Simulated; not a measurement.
Crystal: ZrO2.

```
CELL_PARAMETERS angstrom
0.00000 2.54507 2.54507
2.54507 0.00000 2.54507
2.54507 2.54507 0.00000
ATOMIC_POSITIONS crystal
Zr 0.00000 0.00000 0.00000
O 0.75000 0.75000 0.75000
O 0.25000 0.25000 0.25000
```

Measurements of this composition are mostly on another form, of space group No. 14.

Base run:

```yaml
Program: an electronic-structure code
Functional: LDA
Potentials_or_basis: all-electron LAPW, scalar-relativistic
Cutoff: 289 eV (chosen from the basis error)
Basis_error_allowed: 0.002 eV/atom
k_mesh: 9 × 9 × 9
Occupations: fermi-dirac, width 0.05 eV
Spin: no spin polarisation
```

Its results: band gap on the k mesh 3.30 eV, indirect (least direct gap 3.79 eV); pressure -9.4 GPa.

Question: The run is repeated on the same cell with these changes: functional from LDA to r2SCAN. What comes out?

Answer: Band gap on the k mesh 3.93 eV, indirect (least direct gap 4.43 eV); pressure -0.2 GPa.

r2SCAN gives the wider gap, since meta-GGAs in the generalised Kohn-Sham scheme recover part of the derivative discontinuity.

A k mesh can miss the band edges.

Wall-clock times with 3 atoms in the input: LDA band structure, 8.7 s; r2SCAN band structure, 10 s. They ran on 2 threads of Arm Neoverse V2. Each time covers all that its run computed. The hosts were shared, and the program was a development build.
